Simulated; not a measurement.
# SiO2 (P3_221): relaxation of cell and atoms with PBE

Aim: the relaxation of cell and atoms of SiO2 with PBE.

Everything below comes from runs of the program. Logs are shortened: lines on timing, memory, paths and dates and some standing lists are left out, and cuts for length are marked.

## Step 1: The crystal as given

The structure is trigonal, space group P3_221 (No. 154). The conventional cell has a = 4.917 Å, b = 4.917 Å, c = 5.432 Å, α = 90.00°, β = 90.00°, γ = 120.00°. Si (site symmetry 2) has 4 O at 1.61 to 1.62 Å as nearest neighbours. O (site symmetry 1) has 2 Si at 1.61 to 1.62 Å as nearest neighbours.

The cell comes from a database or a generator and needn't be the stable form of this composition.

## Step 2: Relaxation of cell and atoms, PBE, target pressure 2 GPa, at which the enthalpy is minimised

Input file input.yaml:

```yaml
crystal:
  lattice:
    - [4.9165578074, 0.0, 0.0]
    - [-2.4582789037, 4.2578639604, 0.0]
    - [0.0, 0.0, 5.4316252501]
  atoms:
    - { symbol: Si, position: [0.46879823, 0.0, 0.6666666667] }
    - { symbol: Si, position: [0.53120177, 0.53120177, 0.0] }
    - { symbol: Si, position: [0.0, 0.46879823, 0.3333333333] }
    - { symbol: O, position: [0.73143979, 0.14453836, 0.4521804] }
    - { symbol: O, position: [0.85546164, 0.58690143, 0.1188470667] }
    - { symbol: O, position: [0.41309857, 0.26856021, 0.7855137333] }
    - { symbol: O, position: [0.26856021, 0.41309857, 0.2144862667] }
    - { symbol: O, position: [0.58690143, 0.85546164, 0.8811529333] }
    - { symbol: O, position: [0.14453836, 0.73143979, 0.5478196] }
hamiltonian:
  xc: pbe
  pseudopotentials: { kind: paw }
kpoints:
  mp_grid: { grid: [5, 5, 4] }
scf:
  occupations: { method: fermi_dirac, width: 0.05 }
output:
  forces: true
  stress: true
  eigenvalues: true
relax:
  f_tol: 0.01
  max_steps: 40
  cell: { stress_tol: 0.05, p_target: 2.0 }
```

Potentials or basis: built-in PAW.

On the command line:

```sh
$ dft run input.yaml --threads 4 --pin off --max-ram 11264MiB --backend cpu --events-out ev --progress --plain --runs-dir out
```

The program printed:

```text
Warning: RAYON_NUM_THREADS=4 ignored (pool sized by the plan → 4); use --threads N
Engine: dft, aarch64-unknown-linux-gnu
Pseudopotentials: kind: paw
Pseudopotential: Si, paw, valence charge 4, recommended cutoff 420 eV (normal), Si.paw
Pseudopotential: O, paw, valence charge 6, recommended cutoff 420 eV (normal), O.paw
Functional definition: PBE
  parameter kappa = 0.804
  parameter beta = 0.06672455060314922
  exchange = pbe_x(kappa = kappa, mu = beta*pi^2/3)
  correlation = pbe_c(beta = beta)
Crystal: 9 atoms, lattice volume = 113.706 Å³
Basis set: ecut = 420 eV, 2209 PW (Γ), exchange–correlation on 72×72×80 points (8 copies of the dense FFT grid, shifted against one another)
Bands: 33, of which v1, the nominal top of the filled ones, is band 24 counted from 1 (23 counted from 0)
Symmetry: 6 space group operations
Space group: P3221 (ITA 154), of the structure as read, at distance tolerance 4.8e-5 Å
k-points: 17 of 100 (time reversal used)
Non-local potential: Si, projectors of the file, l = 0: 2, l = 1: 2, l = 2: 2
Non-local potential: O, projectors of the file, l = 0: 2, l = 1: 2, l = 2: 1
PAW form: soft (Blöchl's): semilocal exchange-correlation on the pseudo side does not see the compensation charge
PAW one-centre angular grid: Si, 110 points (default); XC on 64 Gauss nodes
PAW one-centre angular grid: O, 110 points (default); XC on 64 Gauss nodes
Initial density: superposition of atomic densities (neutral atoms: chi_scale 0, normalization atom), corrected by the library's trained network
Initial wavefunctions: pseudopotential atomic-orbital guess
Functional: x = pbe(κ = 0.804, μ = 0.2195149727645171), c = pbe(β = 0.06672455060314922)
SCF iter   1: F=—  HF=-5322.149126 eV  |F-HF|=—  |Δ(HF+E_count)|=         —  Δρ=1.31e-3  dr2=1.00e-3  ethr=1.77e-3  ⟨swp⟩=6.8  Hψ=3035  notcnv=0  defer=13
preconditioner: auto → Resta (q_TF=auto, 2.363 Å⁻¹)  ε∞=3.0  [insulator: Δε(μ)=5.954 eV  Ē_g=16.962 eV  σ=0.050 eV  W_gap=1.00  n_scr=22 (ndim 8)  ℏωp=24.1 eV  f_vac=0.112  D(μ)=0.00/eV (n_scr^D=0)  ε∞_Penn≈3.0]
SCF iter   2: F=—  HF=-5322.151534 eV  |F-HF|=—  |Δ(HF+E_count)|=   2.41e-3  Δρ=5.72e-4  dr2=1.22e-4  ethr=2.09e-6  ⟨swp⟩=2.9  Hψ=1216  notcnv=0  defer=24
SCF iter   3: F=—  HF=-5322.152016 eV  |F-HF|=—  |Δ(HF+E_count)|=   4.83e-4  Δρ=2.11e-4  dr2=2.56e-5  ethr=2.55e-7  ⟨swp⟩=2.1  Hψ=805  notcnv=0  defer=24
SCF iter   4: F=—  HF=-5322.152080 eV  |F-HF|=—  |Δ(HF+E_count)|=   6.39e-5  Δρ=4.03e-5  dr2=1.28e-6  ethr=5.33e-8  ⟨swp⟩=2.1  Hψ=924  notcnv=0  defer=24
SCF iter   5: F=—  HF=-5322.152082 eV  |F-HF|=—  |Δ(HF+E_count)|=   2.32e-6  Δρ=1.14e-5  dr2=1.89e-7  ethr=2.66e-9  ⟨swp⟩=2.2  Hψ=802  notcnv=0  defer=24
SCF iter   6: F=-5322.152083 eV  HF=-5322.152083 eV  |F-HF|=1.30e-8  |Δ(HF+E_count)|=   4.52e-7  Δρ=2.32e-6  dr2=4.95e-9  ethr=2.08e-10  ⟨swp⟩=10.8  Hψ=2703  notcnv=0
SCF 1 converged in 6 iterations: F = -5322.152083 eV  dr2 = 4.95e-9
relax step   1: F+E_penalty+E_count = -5322.15208284 eV  Δ(F+E_penalty+E_count) = +0.000e0 eV  max|allowed force component| = 2.444e-1 eV/Å  Δτ_max = 0.0000 Å  P = +5.558 GPa  Ω = 113.706 Å³  (6 SCF iters, dr2 threshold 1.00e-7 eV, accepted)
Crystal: 9 atoms, lattice volume = 114.615 Å³
Basis set: ecut = 420 eV, 2221 PW (Γ), exchange–correlation on 72×72×80 points (8 copies of the dense FFT grid, shifted against one another)
Initial density: handed on by an earlier stage of this run
Initial wavefunctions: those handed on with the density
iter 1 solved again at ethr=9.42e-6 eV; its pass at ethr=3.10e-3 eV (dr2=4.52e-3 eV) is discarded
SCF iter   1: F=—  HF=-5322.178040 eV  |F-HF|=—  |Δ(HF+E_count)|=         —  Δρ=1.98e-3  dr2=3.94e-3  ethr=9.42e-6  ⟨swp⟩=2.0  Hψ=2300  notcnv=0
preconditioner: auto → Resta (q_TF=auto, 2.360 Å⁻¹)  ε∞=3.0  [insulator: Δε(μ)=5.880 eV  Ē_g=16.871 eV  σ=0.050 eV  W_gap=1.00  n_scr=22 (ndim 8)  ℏωp=24.0 eV  f_vac=0.116  D(μ)=0.00/eV (n_scr^D=0)  ε∞_Penn≈3.0]
SCF iter   2: F=—  HF=-5322.176818 eV  |F-HF|=—  |Δ(HF+E_count)|=   1.22e-3  Δρ=6.08e-4  dr2=3.80e-4  ethr=8.21e-6  ⟨swp⟩=2.0  Hψ=867  notcnv=0
SCF iter   3: F=—  HF=-5322.176696 eV  |F-HF|=—  |Δ(HF+E_count)|=   1.22e-4  Δρ=2.68e-4  dr2=1.03e-4  ethr=7.91e-7  ⟨swp⟩=2.0  Hψ=821  notcnv=0
SCF iter   4: F=—  HF=-5322.176677 eV  |F-HF|=—  |Δ(HF+E_count)|=   1.95e-5  Δρ=4.44e-5  dr2=2.43e-6  ethr=2.14e-7  ⟨swp⟩=3.1  Hψ=1113  notcnv=0
SCF iter   5: F=-5322.176679 eV  HF=-5322.176679 eV  |F-HF|=1.51e-7  |Δ(HF+E_count)|=   2.63e-6  Δρ=6.77e-6  dr2=5.40e-8  ethr=1.87e-9  ⟨swp⟩=7.6  Hψ=2736  notcnv=0
SCF 2 converged in 5 iterations: F = -5322.176679 eV  dr2 = 5.40e-8
relax step   2: F+E_penalty+E_count = -5322.17667943 eV  Δ(F+E_penalty+E_count) = -2.460e-2 eV  max|allowed force component| = 1.606e-1 eV/Å  Δτ_max = 0.0013 Å  P = +3.839 GPa  Ω = 114.615 Å³  energy of the carried Pulay correction = -3.434e-3 eV  (5 SCF iters, dr2 threshold 9.00e-7 eV, accepted)
Crystal: 9 atoms, lattice volume = 115.508 Å³
iter 1 solved again at ethr=1.16e-5 eV; its pass at ethr=3.10e-3 eV (dr2=5.57e-3 eV) is discarded
SCF iter   1: F=—  HF=-5322.194089 eV  |F-HF|=—  |Δ(HF+E_count)|=         —  Δρ=2.24e-3  dr2=5.00e-3  ethr=1.16e-5  ⟨swp⟩=2.2  Hψ=2379  notcnv=0
preconditioner: auto → Resta (q_TF=auto, 2.357 Å⁻¹)  ε∞=3.0  [insulator: Δε(μ)=5.808 eV  Ē_g=16.777 eV  σ=0.050 eV  W_gap=1.00  n_scr=22 (ndim 8)  ℏωp=23.9 eV  f_vac=0.118  D(μ)=0.00/eV (n_scr^D=0)  ε∞_Penn≈3.0]
SCF iter   2: F=—  HF=-5322.192482 eV  |F-HF|=—  |Δ(HF+E_count)|=   1.61e-3  Δρ=6.83e-4  dr2=5.53e-4  ethr=1.04e-5  ⟨swp⟩=2.0  Hψ=867  notcnv=0
SCF iter   3: F=—  HF=-5322.192294 eV  |F-HF|=—  |Δ(HF+E_count)|=   1.88e-4  Δρ=2.83e-4  dr2=1.29e-4  ethr=1.15e-6  ⟨swp⟩=2.0  Hψ=874  notcnv=0
SCF iter   4: F=—  HF=-5322.192264 eV  |F-HF|=—  |Δ(HF+E_count)|=   3.02e-5  Δρ=5.38e-5  dr2=3.96e-6  ethr=2.68e-7  ⟨swp⟩=2.4  Hψ=852  notcnv=0
SCF iter   5: F=-5322.192267 eV  HF=-5322.192267 eV  |F-HF|=2.32e-7  |Δ(HF+E_count)|=   3.47e-6  Δρ=9.82e-6  dr2=9.07e-8  ethr=1.87e-9  ⟨swp⟩=8.1  Hψ=2840  notcnv=0
SCF 3 converged in 5 iterations: F = -5322.192267 eV  dr2 = 9.07e-8
relax step   3: F+E_penalty+E_count = -5322.19226733 eV  Δ(F+E_penalty+E_count) = -1.559e-2 eV  max|allowed force component| = 5.620e-2 eV/Å  Δτ_max = 0.0036 Å  P = +1.968 GPa  Ω = 115.508 Å³  energy of the carried Pulay correction = -6.783e-3 eV  (5 SCF iters, dr2 threshold 9.00e-7 eV, accepted)
Crystal: 9 atoms, lattice volume = 114.078 Å³
iter 1 solved again at ethr=3.26e-5 eV; its pass at ethr=3.10e-3 eV (dr2=1.57e-2 eV) is discarded
SCF iter   1: F=—  HF=-5322.189076 eV  |F-HF|=—  |Δ(HF+E_count)|=         —  Δρ=4.65e-3  dr2=1.63e-2  ethr=3.26e-5  ⟨swp⟩=2.5  Hψ=2999  notcnv=0
preconditioner: auto → Resta (q_TF=auto, 2.362 Å⁻¹)  ε∞=3.1  [insulator: Δε(μ)=5.844 eV  Ē_g=16.797 eV  σ=0.050 eV  W_gap=1.00  n_scr=22 (ndim 8)  ℏωp=24.1 eV  f_vac=0.103  D(μ)=0.00/eV (n_scr^D=0)  ε∞_Penn≈3.1]
SCF iter   2: F=—  HF=-5322.185166 eV  |F-HF|=—  |Δ(HF+E_count)|=   3.91e-3  Δρ=2.46e-3  dr2=4.12e-3  ethr=3.26e-5  ⟨swp⟩=2.0  Hψ=868  notcnv=0
SCF iter   3: F=—  HF=-5322.184309 eV  |F-HF|=—  |Δ(HF+E_count)|=   8.57e-4  Δρ=5.21e-4  dr2=2.14e-4  ethr=8.58e-6  ⟨swp⟩=2.3  Hψ=868  notcnv=0
SCF iter   4: F=—  HF=-5322.184280 eV  |F-HF|=—  |Δ(HF+E_count)|=   2.90e-5  Δρ=1.47e-4  dr2=1.37e-5  ethr=4.45e-7  ⟨swp⟩=2.0  Hψ=868  notcnv=0
SCF iter   5: F=—  HF=-5322.184276 eV  |F-HF|=—  |Δ(HF+E_count)|=   4.31e-6  Δρ=2.76e-5  dr2=6.54e-7  ethr=2.85e-8  ⟨swp⟩=2.9  Hψ=1074  notcnv=0
SCF iter   6: F=-5322.184277 eV  HF=-5322.184277 eV  |F-HF|=1.54e-8  |Δ(HF+E_count)|=   1.04e-6  Δρ=2.66e-6  dr2=9.43e-9  ethr=4.11e-10  ⟨swp⟩=6.5  Hψ=2535  notcnv=0
SCF 4 converged in 6 iterations: F = -5322.184277 eV  dr2 = 9.43e-9
relax step   4: F+E_penalty+E_count = -5322.18427671 eV  Δ(F+E_penalty+E_count) = +7.991e-3 eV  max|allowed force component| = 7.437e-3 eV/Å  Δτ_max = 0.0309 Å  P = +1.964 GPa  Ω = 114.078 Å³  energy of the carried Pulay correction = -1.410e-3 eV  (6 SCF iters, dr2 threshold 1.97e-7 eV, accepted)
Initial wavefunctions: pseudopotential atomic-orbital guess (no wavefunctions were taken with the density)
iter 1 solved again at ethr=2.14e-7 eV; its pass at ethr=3.10e-3 eV (dr2=1.03e-4 eV) is discarded
SCF iter   1: F=—  HF=-5322.185332 eV  |F-HF|=—  |Δ(HF+E_count)|=         —  Δρ=4.56e-5  dr2=1.15e-7  ethr=2.14e-7  ⟨swp⟩=3.2  Hψ=4619  notcnv=0
preconditioner: auto → Resta (q_TF=auto, 2.362 Å⁻¹)  ε∞=3.1  [insulator: Δε(μ)=5.838 eV  Ē_g=16.792 eV  σ=0.050 eV  W_gap=1.00  n_scr=22 (ndim 8)  ℏωp=24.1 eV  f_vac=0.105  D(μ)=0.00/eV (n_scr^D=0)  ε∞_Penn≈3.1]
SCF iter   2: F=—  HF=-5322.185366 eV  |F-HF|=—  |Δ(HF+E_count)|=   3.44e-5  Δρ=2.28e-5  dr2=2.97e-8  ethr=2.41e-10  ⟨swp⟩=2.6  Hψ=1025  notcnv=0
SCF iter   3: F=—  HF=-5322.185382 eV  |F-HF|=—  |Δ(HF+E_count)|=   1.61e-5  Δρ=2.88e-6  dr2=1.63e-9  ethr=6.18e-11  ⟨swp⟩=2.8  Hψ=1073  notcnv=0
SCF iter   4: F=—  HF=-5322.185383 eV  |F-HF|=—  |Δ(HF+E_count)|=   1.91e-7  Δρ=4.42e-7  dr2=1.79e-10  ethr=3.39e-12  ⟨swp⟩=2.1  Hψ=880  notcnv=0
SCF iter   5: F=-5322.185383 eV  HF=-5322.185383 eV  |F-HF|=5.46e-12  |Δ(HF+E_count)|=   2.71e-9  Δρ=2.03e-7  dr2=3.18e-11  ethr=1.00e-12  ⟨swp⟩=5.6  Hψ=2153  notcnv=0
SCF 5 converged in 5 iterations: F = -5322.185383 eV  dr2 = 3.18e-11
relax step   5: F+E_penalty+E_count = -5322.18538264 eV  Δ(F+E_penalty+E_count) = -1.106e-3 eV  max|allowed force component| = 7.440e-3 eV/Å  Δτ_max = 0.0000 Å  P = +1.987 GPa  Ω = 114.078 Å³  stress off target by 3.11e-2 GPa  SCF on the basis re-selected at this cell (its energy is not comparable with the rows above)  (5 SCF iters)
basis re-selected at this cell: Δ(F+E_penalty+E_count) = -1.106e-3 eV, ΔP = +0.024 GPa vs the last step (what re-selecting the basis moved, of the pressure what is left beyond the Pulay correction that the steps carried, after the strain that the cell walked since its last selection, with what the two solves' SCF thresholds leave and, on support functions, any second-order correction that the steps lacked; it is no measure of the basis error at this ecutwfc). This SCF's stress stands 3.11e-2 GPa from its target on what of the cell is left free (relax.cell.stress_tol is 5.00e-2 GPa) and its largest allowed force component is 7.44e-3 eV/Å (relax.f_tol is 1.00e-2 eV/Å): within both
SCF converged after 5 iterations
Free energy (F): -5322.185383 eV
Harris-Foulkes:  -5322.185383 eV  (|F-HF|=5.46e-12)
Internal energy: -5322.185383 eV  (E = F + TS)
E sigma→0 (E₀):  -5322.185383 eV
Fermi energy:    5.456068 eV
--- Per-component energies (eV) ---
  E_band       = -204.982719
  E_kinetic    = 1205.761362
  E_local      = -2924.226527  (includes V_loc(G=0)·N_el)
  E_nonlocal   = 359.930561
  E_hartree    = 1046.887864
  E_xc         = -612.512199
  E_vxc        = -710.939245  (∫ρ·V_xc dr)
  E_paw        = -2493.290754  (= ΣΔE_a)
  E_vpaw       = -229.299916  (= ΣTr[D̂ρ^β])
  E_aug_tail   = 0.015569  (compensation charges beyond the density's cutoff)
  E_ewald      = -1904.751259
  E_smearing   = -0.000000  (= −TS)
  E_closure    = -0.000000  (closes the sum)
  Σ components = -5322.185383   (vs F -5322.185383, Δ=0.00e0)
--- Forces (eV/Å), atoms counted from 1 ---
  atom   1  Si     0.00350592     0.00000000     0.00000000
  atom   2  Si    -0.00175296    -0.00303622     0.00000000
  atom   3  Si    -0.00175296     0.00303622    -0.00000000
  atom   4  O     -0.00402822     0.00386323    -0.00743951
  atom   5  O     -0.00133155    -0.00542016    -0.00743951
  atom   6  O      0.00535977     0.00155692    -0.00743951
  atom   7  O     -0.00133155     0.00542016     0.00743951
  atom   8  O     -0.00402822    -0.00386323     0.00743951
  atom   9  O      0.00535977    -0.00155692     0.00743951
  max |Σ_I F_I| component: 5.90e-17 eV/Å
--- Stress (GPa, compression-positive) ---
        1.996558       0.000000      -0.000000
        0.000000       1.996558       0.000000
       -0.000000       0.000000       1.968892
  P = ⅓ Tr σ = 1.9873 GPa (19.873 kbar)
--- Band table (eV; the first three rows and the last of 17) ---
  k-point 0: bands = ["-16.8169", "-15.3236", "-15.3236", "-14.6772", "-14.6772", "-14.6720", "-5.6281", "-5.6281", "-2.8460", "-2.8292", "-2.6213", "-2.6213", "-0.3884", "-0.3884", "-0.1473", "0.0923", "1.0775", "1.0775", "1.1049", "1.4583", "1.4583", "1.7064", "2.1905", "2.1905", "8.2983", "11.6696", "11.6696", "12.2001", "12.2001", "13.3998", "13.9358", "14.6363", "14.7986"]
  k-point 1: bands = ["-16.6970", "-15.8643", "-14.8872", "-14.6837", "-14.6749", "-14.6651", "-6.3999", "-4.6129", "-3.0751", "-2.9054", "-2.8860", "-2.2520", "-0.4731", "-0.1528", "-0.0782", "0.2816", "0.7960", "0.9494", "1.0292", "1.0667", "1.3838", "1.8666", "2.2766", "2.3655", "8.9010", "11.5133", "11.5641", "11.6984", "12.6558", "13.1316", "13.5976", "14.3709", "14.4154"]
  k-point 2: bands = ["-16.3583", "-16.3583", "-14.7160", "-14.6810", "-14.6810", "-14.6589", "-6.6896", "-3.6676", "-3.6676", "-2.9981", "-2.9981", "-2.0521", "-0.1894", "-0.1894", "-0.0891", "0.5195", "0.5195", "0.7395", "0.7395", "1.0555", "1.2574", "2.2088", "2.2088", "2.3983", "10.2581", "10.2581", "11.5047", "12.0702", "12.0702", "13.1252", "13.9418", "13.9418", "13.9588"]
  k-point 16: bands = ["-16.2444", "-15.7579", "-15.4729", "-14.7787", "-14.7286", "-14.7217", "-5.4109", "-4.8082", "-3.9274", "-2.6106", "-2.4761", "-2.3659", "-0.7185", "-0.4647", "-0.0652", "0.4788", "0.5674", "0.7737", "1.4145", "1.4862", "1.5958", "1.6867", "1.8742", "2.1224", "11.1084", "11.8495", "12.1405", "12.2692", "12.4431", "12.8588", "13.0582", "13.5167", "13.8651"]
--- Relaxed structure (4 steps of the walk, 4 accepted, 1 SCFs on fresh bases) ---
  F+E_penalty+E_count = -5322.18538264 eV   max|allowed force component| = 7.440e-3 eV/Å   (the final SCF, on the basis selected at the relaxed cell)
  cell:  # Å, volume = 114.0783 Å³
    - [4.9241547517368245, -3.909045460838136e-34, 6.28731631974276e-19]
    - [-2.4620773758684122, 4.264443107169946, -3.1436581598713823e-19]
    - [6.945986890708906e-19, -2.3438361678351876e-34, 5.432617019407195]
  atoms:
    - { symbol: Si, position: [0.4671323221576118, -1.9239106330947557e-19, 0.6666666666666666] }
    - { symbol: Si, position: [0.5328676778423882, 0.5328676778423882, 1.245590344002405e-19] }
    - { symbol: Si, position: [-2.78025954409655e-17, 0.46713232215761175, 0.3333333333333333] }
    - { symbol: O, position: [0.7279976762775471, 0.13841449834189004, 0.4481032130481226] }
    - { symbol: O, position: [0.8615855016581101, 0.5895831779356571, 0.11476987971478932] }
    - { symbol: O, position: [0.41041682206434293, 0.27200232372245287, 0.7814365463814559] }
    - { symbol: O, position: [0.2720023237224528, 0.4104168220643428, 0.218563453618544] }
    - { symbol: O, position: [0.5895831779356571, 0.8615855016581101, 0.8852301202852108] }
    - { symbol: O, position: [0.13841449834189007, 0.7279976762775472, 0.5518967869518774] }
```

Run time: 7.6 s. Hardware: 4 threads of Arm Neoverse V2, shared host; peak memory 0.41 GiB.

What came out:

- Free energy: -5322.1854 eV
- Relaxed volume: 12.68 Å³/atom
- Relaxed cell: a = 4.924 Å, b = 4.924 Å, c = 5.433 Å, α = 90.00°, β = 90.00°, γ = 120.00°
- Space group after relaxing (to 0.05 Å): P3_221 (No. 154)
- Energy change on relaxing (the enthalpy is what falls): -3.7 meV/atom
- Ionic steps: 5
- Pressure after relaxing: 2.0 GPa
- Largest force after relaxing: 0.009 eV/Å
- Band gap on the k mesh: 5.84 eV, indirect (least direct gap 6.11 eV)

Forces on the atoms (eV/Å):
```
Si   0.004  0.000  0.000
Si  -0.002 -0.003  0.000
Si  -0.002  0.003  0.000
O   -0.004  0.004 -0.007
O   -0.001 -0.005 -0.007
O    0.005  0.002 -0.007
O   -0.001  0.005  0.007
O   -0.004 -0.004  0.007
O    0.005 -0.002  0.007
```

Step by step:
```csv
step,energy change (eV),largest force (eV/Å),volume (Å³)
1,0.0000,0.2841,113.71
2,-0.0246,0.1839,114.62
3,-0.0402,0.0619,115.51
4,-0.0322,0.0093,114.08
5,-0.0333,0.0093,114.08
```

Final structure:
```xyz
9
Lattice="4.9242 0.0000 0.0000 -2.4621 4.2644 0.0000 0.0000 0.0000 5.4326" Properties=species:S:1:pos:R:3 pbc="T T T"
Si    2.3002    0.0000    3.6217
Si    1.3120    2.2724    0.0000
Si   -1.1501    1.9921    1.8109
O     3.2440    0.5903    2.4344
O     2.7910    2.5142    0.6235
O     1.3513    1.1599    4.2452
O     0.3289    1.7502    1.1874
O     0.7819    3.6742    4.8091
O    -1.1108    3.1045    2.9982
```

Caveat: odd divisions of the mesh miss points on the zone boundary, where band edges often lie, so the gap on the mesh can be too wide; the plane-wave basis is chosen anew once the cell has moved, so the energies of steps on either side of that aren't comparable; the pressure holds a Pulay correction of +0.6 GPa for the finite cutoff.
